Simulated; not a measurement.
# LaGaO3 (R-3c): the equilibrium volume

Aim: the volume at which the pressure of LaGaO3 (R-3c) vanishes.

Program: an electronic-structure code. Level of theory: DFT PBE+U (U_eff = 4 eV on O 2p), scalar-relativistic, plane waves, PAW. These are calculated values, not measurements.

3 further runs of the same task are left out: 3 set aside as unsound or not needed. Runs told in other sessions of the task aren't counted.

### Step 1. The system as given

Symmetry: R-3c, No. 167, trigonal system. The conventional cell has a = 5.561 Å, b = 5.561 Å, c = 13.477 Å, α = 90.00°, β = 90.00°, γ = 120.00°. Around La (site symmetry 32) lie 9 O at 2.48 to 2.78 Å. Ga (site symmetry -3) has 6 O at 1.98 Å in its first shell of neighbours. O (site symmetry 2) is surrounded by 2 Ga at 1.98 Å and 3 La at 2.48 to 2.78 Å.

Coordinates:

```
CELL_PARAMETERS angstrom
2.78066 1.60541 4.49248
-2.78066 1.60541 4.49248
0.00000 -3.21083 4.49248
ATOMIC_POSITIONS crystal
La 0.25000 0.25000 0.25000
La 0.75000 0.75000 0.75000
Ga 0.00000 0.00000 0.00000
Ga 0.50000 0.50000 0.50000
O 0.80480 0.69520 0.25000
O 0.25000 0.80480 0.69520
O 0.69520 0.25000 0.80480
O 0.19520 0.30480 0.75000
O 0.75000 0.19520 0.30480
O 0.30480 0.75000 0.19520
```

### Step 2. The first run (PBE+U, 6×6×6 mesh)

Input file input.yaml:

```yaml
crystal:
  lattice:
    - [2.78065723, 1.6054132, 4.49247613]
    - [-2.78065723, 1.6054132, 4.49247613]
    - [0.0, -3.2108264, 4.49247613]
  atoms:
    - { symbol: La, position: [0.25, 0.25, 0.25] }
    - { symbol: La, position: [0.75, 0.75, 0.75] }
    - { symbol: Ga, position: [0.0, 0.0, 0.0] }
    - { symbol: Ga, position: [0.5, 0.5, 0.5] }
    - { symbol: O, position: [0.8048, 0.6952, 0.25] }
    - { symbol: O, position: [0.25, 0.8048, 0.6952] }
    - { symbol: O, position: [0.6952, 0.25, 0.8048] }
    - { symbol: O, position: [0.1952, 0.3048, 0.75] }
    - { symbol: O, position: [0.75, 0.1952, 0.3048] }
    - { symbol: O, position: [0.3048, 0.75, 0.1952] }
basis:
  ecutwfc: 420
kpoints:
  mp_grid: { grid: [6, 6, 6] }
hamiltonian:
  xc: pbe
  hubbard: { sites: [{ species: O, l: p, u_eff: 4.0 }] }
scf:
  occupations: { method: gaussian, width: 0.1 }
output:
  forces: true
  stress: true
  eigenvalues: true
```

The run is started by

```sh
$ dft run input.yaml --threads 8 --pin off --max-ram 14336MiB --backend cpu --events-out ev --progress --plain --runs-dir out
```

What it wrote (excerpt; [...] marks lines left out):

```text
Warning: RAYON_NUM_THREADS=8 ignored (pool sized by the plan → 8); use --threads N
La: projections on atomic orbitals take those of the free atom [Kr 4d10] 4f0 5s2 5p6 5d1 6s2, of charge +0.00 (hamiltonian.pseudopotentials.projection_atoms); the dataset's partial waves leave at most 1.9e-5 of an orbital's norm unspanned inside its sphere
Ga: projections on atomic orbitals take those of the free atom [Ar] 3d10 4s2 4p1, of charge +0.00 (hamiltonian.pseudopotentials.projection_atoms); the dataset's partial waves leave at most 1.1e-6 of an orbital's norm unspanned inside its sphere
O: projections on atomic orbitals take those of the free atom [He] 2s2 2p4, of charge +0.00 (hamiltonian.pseudopotentials.projection_atoms); the dataset's partial waves leave at most 1.9e-8 of an orbital's norm unspanned inside its sphere
[...]
Pseudopotentials: kind: paw
Pseudopotential: La, paw, valence charge 11, recommended cutoff 420 eV (normal), La.paw
Pseudopotential: Ga, paw, valence charge 13, recommended cutoff 420 eV (normal), Ga.paw
Pseudopotential: O, paw, valence charge 6, recommended cutoff 420 eV (normal), O.paw
Functional definition: PBE
[...]
Crystal: 10 atoms, lattice volume = 120.329 Å³
Basis set: ecut = 420 eV, 2379 PW (Γ), exchange–correlation on 80×80×80 points (8 copies of the dense FFT grid, shifted against one another)
Bands: 52, of which v1, the nominal top of the filled ones, is band 42 counted from 1 (41 counted from 0)
Symmetry: 12 space group operations
Space group: R-3c (ITA 167), of the structure as read, at distance tolerance 4.9e-5 Å
k-points: 32 of 216
[...]
SCF iter   1: F=—  HF=-23471.062519 eV  |F-HF|=—  |Δ(HF+E_count)|=         —  Δρ=6.91e-2  dr2=3.32e0  ethr=3.10e-3  ⟨swp⟩=4.2  Hψ=6008  notcnv=0
[...]
SCF iter   9: F=-23472.517889 eV  HF=-23472.517889 eV  |F-HF|=3.22e-9  |Δ(HF+E_count)|=   3.26e-7  Δρ=4.46e-6  dr2=3.26e-8  ethr=1.19e-10  ⟨swp⟩=10.2  Hψ=8599  notcnv=0
[...]
SCF converged after 9 iterations
Free energy (F): -23472.517889 eV
[...]
E sigma→0 (E₀):  -23472.517889 eV
Fermi energy:    12.365247 eV
[...]
--- Forces (eV/Å), atoms counted from 1 ---
  atom   1  La     0.00000000     0.00000000     0.00000000
  atom   2  La    -0.00000000    -0.00000000     0.00000000
  atom   3  Ga     0.00000000    -0.00000000     0.00000000
  atom   4  Ga     0.00000000    -0.00000000     0.00000000
  atom   5  O      0.15418201     0.00000000     0.00000000
  atom   6  O     -0.07709101     0.13352554    -0.00000000
  atom   7  O     -0.07709101    -0.13352554     0.00000000
  atom   8  O     -0.15418201     0.00000000     0.00000000
[...]
--- Stress (GPa, compression-positive) ---
       -0.085159       0.000000       0.000000
        0.000000      -0.085159      -0.000000
        0.000000       0.000000      -0.065967
  P = ⅓ Tr σ = -0.0788 GPa (-0.788 kbar)
--- Band table (eV; the first three rows and the last of 32) ---
[...]
Occupation matrices written to <dir>
```

Wall time 3.3 s (8 threads of Arm Neoverse V1, shared host); peak memory 0.9 GiB.

In short: volume 12.033 Å³/atom, pressure -0.08 GPa, mesh gap 4.46 eV.

(Part 1 of 2 ends here.)
